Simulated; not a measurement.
Crystal: ScAs.

```xyz
2
Lattice="0.0000 2.7320 2.7320 2.7320 0.0000 2.7320 2.7320 2.7320 0.0000" Properties=species:S:1:pos:R:3 pbc="T T T"
As    2.7320    2.7320    2.7320
Sc    0.0000    0.0000    0.0000
```

Base run:

```yaml
Program: an electronic-structure code
Functional: PBE
Potentials_or_basis: all-electron LAPW, scalar-relativistic
Cutoff: 234 eV (chosen from the basis error)
Basis_error_allowed: 0.001 eV/atom
k_mesh: 8 × 8 × 8
Occupations: gaussian, width 0.016 eV
Spin: no spin polarisation
```

Its results: band gap on the k mesh none (metal or under the smearing width); pressure 1.0 GPa.

The run is repeated on the same cell with these changes: functional from PBE to RPBE; occupations from gaussian, width 0.016 eV to gaussian, width 0.1 eV. What comes out?

Band gap on the k mesh none (metal or under the smearing width); pressure 3.4 GPa.

Wall times with 2 atoms in the input: PBE single point, 4.5 s; RPBE single point, 4.6 s. They ran on one thread of Arm Neoverse V2. This isn't a like-for-like benchmark. The hosts were shared, and the program was a development build.
